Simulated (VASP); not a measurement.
## MgGeP2: band structure with RPBE

The system is MgGeP2.

```
Ge P Mg
1.0
    -2.87964    2.87964    5.31203
     2.87964   -2.87964    5.31203
     2.87964    2.87964   -5.31203
Ge P Mg
2 4 2
Cartesian
  0.0000 2.8796 2.6560
  0.0000 0.0000 0.0000
  -1.4398 1.6151 3.9840
  4.3195 1.2645 -1.3280
  1.2645 1.4398 1.3280
  1.6151 1.4398 6.6400
  2.8796 0.0000 2.6560
  0.0000 0.0000 5.3120
```

The cell comes from a database or a generator and needn't be the stable form of this composition.

| Quantity | Value |
| --- | --- |
| Program | VASP 6.6.1 |
| Task | band structure |
| Functional | RPBE |
| Potentials or basis | VASP PAW PBE potentials, release 64 (Ge_d, P, Mg) |
| Cutoff | 520 eV |
| k mesh | 5 × 5 × 5 |
| Occupations | fermi-dirac, width 0.05 eV |
| Spin | no spin polarisation |
| Further INCAR settings | ALGO = Fast; EDIFF = 1e-06; NBANDS = 36 |

```yaml
Pressure: 3.3 GPa
Largest_force: 0.166 eV/Å
Band_gap_on_the_k_mesh: 1.57 eV, direct
Band_gap_along_the_path: 1.57 eV, direct
```

Forces in eV/Å, atoms in the order of the input:
```
Ge   0.000  0.000  0.000
Ge   0.000  0.000  0.000
P    0.000 -0.166  0.000
P    0.000  0.166  0.000
P    0.166  0.000  0.000
P   -0.166  0.000  0.000
Mg   0.000  0.000  0.000
Mg   0.000  0.000  0.000
```

Stress tensor (GPa, compression positive):
```
3.36 0.00 0.00
0.00 3.36 0.00
0.00 0.00 3.14
```

Levels at the corners of the path, in eV from the valence-band top:
```csv
point,band 22,band 23,band 24,band 25,band 26,band 27,band 28,band 29,band 30,band 31
Γ,-1.82,-1.82,-0.21,-0.21,0.00,1.57,1.92,2.26,3.70,3.70
X,-1.65,-0.92,-0.92,-0.48,-0.48,1.78,1.78,3.52,3.52,4.12
X,-1.65,-0.92,-0.92,-0.48,-0.48,1.78,1.78,3.52,3.52,4.12
Y,-1.96,-1.02,-1.02,-0.64,-0.64,2.09,2.09,3.66,3.66,4.05
Y,-1.96,-1.02,-1.02,-0.64,-0.64,2.09,2.09,3.66,3.66,4.05
S,-2.27,-1.67,-1.35,-0.86,-0.38,1.80,2.72,2.78,3.47,4.24
S,-2.27,-1.67,-1.35,-0.86,-0.38,1.80,2.72,2.78,3.47,4.24
Γ,-1.82,-1.82,-0.21,-0.21,0.00,1.57,1.92,2.26,3.70,3.70
Γ,-1.82,-1.82,-0.21,-0.21,0.00,1.57,1.92,2.26,3.70,3.70
Z,-2.02,-1.80,-1.80,-0.76,-0.76,1.64,1.64,2.02,2.02,3.67
Z,-2.02,-1.80,-1.80,-0.76,-0.76,1.64,1.64,2.02,2.02,3.67
S1,-2.27,-1.67,-1.35,-0.86,-0.38,1.80,2.72,2.78,3.47,4.24
S1,-2.27,-1.67,-1.35,-0.86,-0.38,1.80,2.72,2.78,3.47,4.24
N,-2.54,-1.51,-1.15,-0.93,-0.60,2.60,2.63,3.37,4.18,4.28
N,-2.54,-1.51,-1.15,-0.93,-0.60,2.60,2.63,3.37,4.18,4.28
P,-2.05,-0.83,-0.83,-0.81,-0.81,2.11,2.11,3.34,3.34,4.43
P,-2.05,-0.83,-0.83,-0.81,-0.81,2.11,2.11,3.34,3.34,4.43
Y1,-1.96,-1.02,-1.02,-0.64,-0.64,2.09,2.09,3.66,3.66,4.05
Y1,-1.96,-1.02,-1.02,-0.64,-0.64,2.09,2.09,3.66,3.66,4.05
Z,-2.02,-1.80,-1.80,-0.76,-0.76,1.64,1.64,2.02,2.02,3.67
X,-1.65,-0.92,-0.92,-0.48,-0.48,1.78,1.78,3.52,3.52,4.12
P,-2.05,-0.83,-0.83,-0.81,-0.81,2.11,2.11,3.34,3.34,4.43
```

It took 14 min on 1 thread of Intel(R) Xeon(R) 6975P-C (Granite Rapids) (shared host), peak memory 0.45 GiB.

Caveat: the PAW data sets were made with another functional, which shifts forces and pressure a little. Expect the measured gap to be larger: semilocal functionals such as RPBE lack the derivative discontinuity.
